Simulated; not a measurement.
# GaSb: the effect of functional

GaSb:

```
Sb Ga
1.0
    -2.80744    2.80744    1.62191
     2.80744   -2.80744    1.62191
     2.80744    2.80744   -1.62191
Sb Ga
1 1
Direct
  0.00000 0.00000 0.00000
  0.75000 0.25000 0.50000
```

Measurements of this composition are mostly on another form, of space group No. 216.

The cell isn't the ideal one: volume scaled by 1.06.

Alike in all runs:

| Property | Result |
| --- | --- |
| Program | unnamed code |
| Task | single point |
| Potentials or basis | all-electron LAPW, scalar-relativistic |
| Cutoff | 217 eV (chosen from the basis error) |
| Basis error allowed | 0.001 eV/atom |
| k mesh | 10 × 10 × 10 |
| Occupations | fermi-dirac, width 0.05 eV |
| Spin | no spin polarisation |

Question: One run gave: pressure -6.5 GPa. Which functional did it use?
A. r2SCAN
B. LDA
C. PBEsol

Answer: B.

```csv
functional,pressure (GPa)
LDA,-6.5
PBEsol,-5.3
r2SCAN,-4.1
```

Wall-clock times with 2 atoms in the input: PBEsol single point, 46 s; LDA single point, 50 s; r2SCAN single point, 57 s. They ran on one thread of Arm Neoverse V1. Each time covers all that its run computed. The hosts were shared, so the times are rough. The program was a development build.
